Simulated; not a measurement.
A plane-wave DFT run (scalar-relativistic PAW potentials unless the input names others): input and command.

```yaml
crystal:
  lattice:
    - [0.0, 1.813001, 1.813001]
    - [1.813001, 0.0, 1.813001]
    - [1.813001, 1.813001, 0.0]
  atoms:
    - { symbol: B, position: [0.0275785838, -0.0275785838, -0.0275785838] }
    - { symbol: "N", position: [0.75, 0.75, 0.75] }
basis:
  ecutwfc: "50 eV"
kpoints:
  mp_grid: { grid: [12, 12, 12] }
hamiltonian:
  xc: pbesol
scf:
  occupations: { method: gaussian, width: 0.05 }
  max_iter: 75
output:
  forces: true
  eigenvalues: true
  stress: true
```

```bash
dft run input.yaml --threads 1 --pin off --max-ram 2560MiB --backend cpu --events-out ev --progress --plain --runs-dir out
```

Abridged log:
```
Pseudopotentials: kind: paw
Pseudopotential: B, paw, valence charge 3, recommended cutoff 420 eV (normal)
Pseudopotential: N, paw, valence charge 5, recommended cutoff 420 eV (normal)
Functional definition: PBEsol
Crystal: 2 atoms, lattice volume = 11.919 Å³
Basis set: ecut = 50 eV, 15 PW (Γ), exchange–correlation on 16×16×16 points (8 copies of the dense FFT grid, shifted against one another)
Bands: 6, of which v1, the nominal top of the filled ones, is band 4 counted from 1 (3 counted from 0)
Symmetry: 4 space group operations
Space group: Imm2 (ITA 44), of the structure as read, at distance tolerance 2.3e-5 Å
k-points: 280 of 1728 (time reversal used)
Initial density: superposition of atomic densities (neutral atoms: chi_scale 0, normalization atom), corrected by the library's trained network
Initial wavefunctions: pseudopotential atomic-orbital guess
Functional: x = pbesol(κ = 0.804, μ = 0.12345679), c = pbesol(β = 0.046)
SCF iter   1: F=—  HF=-495.868426 eV  |F-HF|=—  |Δ(HF+E_count)|=         —  Δρ=5.11e-1  dr2=2.42e1  ethr=1.77e-3  ⟨swp⟩=1.0  Hψ=2696  notcnv=0
SCF iter   2: F=—  HF=-482.612686 eV  |F-HF|=—  |Δ(HF+E_count)|=    1.33e1  Δρ=2.25e-1  dr2=4.36e0  ethr=1.77e-3  ⟨swp⟩=1.0  Hψ=2709  notcnv=0
SCF iter   3: F=—  HF=-479.574268 eV  |F-HF|=—  |Δ(HF+E_count)|=    3.04e0  Δρ=1.25e-2  dr2=7.46e-3  ethr=1.77e-3  ⟨swp⟩=2.0  Hψ=3307  notcnv=0
SCF iter   4: F=—  HF=-479.570177 eV  |F-HF|=—  |Δ(HF+E_count)|=   4.09e-3  Δρ=1.40e-3  dr2=1.75e-4  ethr=9.33e-5  ⟨swp⟩=1.1  Hψ=2351  notcnv=0
SCF iter   5: F=—  HF=-479.570110 eV  |F-HF|=—  |Δ(HF+E_count)|=   6.65e-5  Δρ=1.08e-4  dr2=1.28e-6  ethr=2.19e-6  ⟨swp⟩=1.1  Hψ=1728  notcnv=0
SCF iter   6: F=—  HF=-479.570302 eV  |F-HF|=—  |Δ(HF+E_count)|=   1.92e-4  Δρ=1.42e-5  dr2=1.69e-8  ethr=1.25e-9  ⟨swp⟩=3.3  Hψ=6314  notcnv=0
SCF iter   7: F=-479.570302 eV  HF=-479.570302 eV  |F-HF|=3.04e-10  |Δ(HF+E_count)|=   5.89e-9  Δρ=3.99e-6  dr2=1.08e-9  ethr=2.11e-10  ⟨swp⟩=1.7  Hψ=4673  notcnv=0
SCF 1 converged in 7 iterations: F = -479.570302 eV  dr2 = 1.08e-9
SCF converged after 7 iterations
Free energy (F): -479.570302 eV
Harris-Foulkes:  -479.570302 eV  (|F-HF|=3.04e-10)
Internal energy: -479.570302 eV  (E = F + TS)
E sigma→0 (E₀):  -479.570302 eV
Fermi energy:    18.246462 eV
--- Forces (eV/Å), atoms counted from 1 ---
  atom   1  B      8.72822370     0.00000000     0.00000000
  atom   2  N     -8.72855575     0.00000000     0.00000000
--- Stress (GPa, compression-positive) ---
     -256.548647       0.000000       0.000000
        0.000000    -232.840792     129.607757
        0.000000     129.607757    -232.840792
  P = ⅓ Tr σ = -240.7434 GPa (-2407.434 kbar)
```

What is wrong with this input?

The fault is a cutoff far too low (basis.ecutwfc: 420 → "50 eV", the first being the value of the sound run). Setting it back cures it. The log, from which this was withheld above, says: «Warning: basis.ecutwfc = 50 eV is below the records' recommended 420 eV, and the density's cutoff is lower with it unless basis.ecutrho_ratio is high enough to keep the records' density cutoff: compare with a run at a higher cutoff» The run converged all the same, with an energy at zero smearing 27.1 eV/atom above the reference's, pressure -240.74 GPa, largest force 8.729 eV/Å, gap on the mesh 1.10 eV, so convergence alone doesn't show that an input is right. A reference run from the same start on usual settings converged with pressure -3.44 GPa, largest force 2.306 eV/Å, gap on the mesh 3.39 eV.

The run took 0.43 s on 1 thread of Intel(R) Xeon(R) 6975P-C (Granite Rapids) (shared host), peak memory 0.3 GiB.